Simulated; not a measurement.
ZnGa3 under changes of volume

One of the cells (16.866 Å³/atom); the others are scaled copies at fixed shape and fractional positions:

```
Ga Zn
1.0
     4.07086    0.00000    0.00000
     0.00000    4.07086    0.00000
     0.00000    0.00000    4.07086
Ga Zn
3 1
Direct
  0.50000 0.50000 0.00000
  0.50000 0.00000 0.50000
  0.00000 0.50000 0.50000
  0.00000 0.00000 0.00000
```

The cell comes from a database or a generator and needn't be the stable form of this composition.

| Item | Value |
| --- | --- |
| Program | unnamed code |
| Functional | PBE |
| Potentials or basis | built-in PAW |
| Cutoff | 420 eV (not typed: the program's choice for these potentials) |
| k mesh | 7 × 7 × 7 |
| Occupations | fermi-dirac, width 0.05 eV |
| Spin | no spin polarisation |

```tsv
volume (Å³/atom)	energy over the lowest point (meV/atom)	pressure (GPa)
15.854	48.47	8.8
16.191	32.03	6.9
16.528	?	?
16.866	10.31	3.6
17.203	4.25	2.2
17.540	0.92	1.0
17.877	0.00	0.0
```

Question: What does the run at 16.528 Å³/atom give?

Answer: Energy over the lowest point 19.45 meV/atom; pressure 5.1 GPa.

Worked out: A Birch-Murnaghan fit of order 3 (a polynomial in V^(-2/3)) to the other rows has its minimum at 17.85 Å³/atom with B0 = V·E''(V) = 55 GPa and B' = 5.2. It gives 19.46 meV/atom at 16.528 Å³/atom, against the run's 19.45, and -dE/dV = 5.1 GPa, against 5.1.

Energies are extrapolated to zero smearing.

Cost: 7 timed runs behind this (PBE single point; inputs of 4 atoms) needed 1.4 to 2.1 s of wall time each (median 1.5 s), on 2 threads of Arm Neoverse V1. Launch command: `dft run input.yaml --threads 2 --pin off --max-ram 5120MiB --backend cpu --events-out ev --progress --plain --runs-dir out`. The hosts were shared, so the times are rough. The program was a development build.
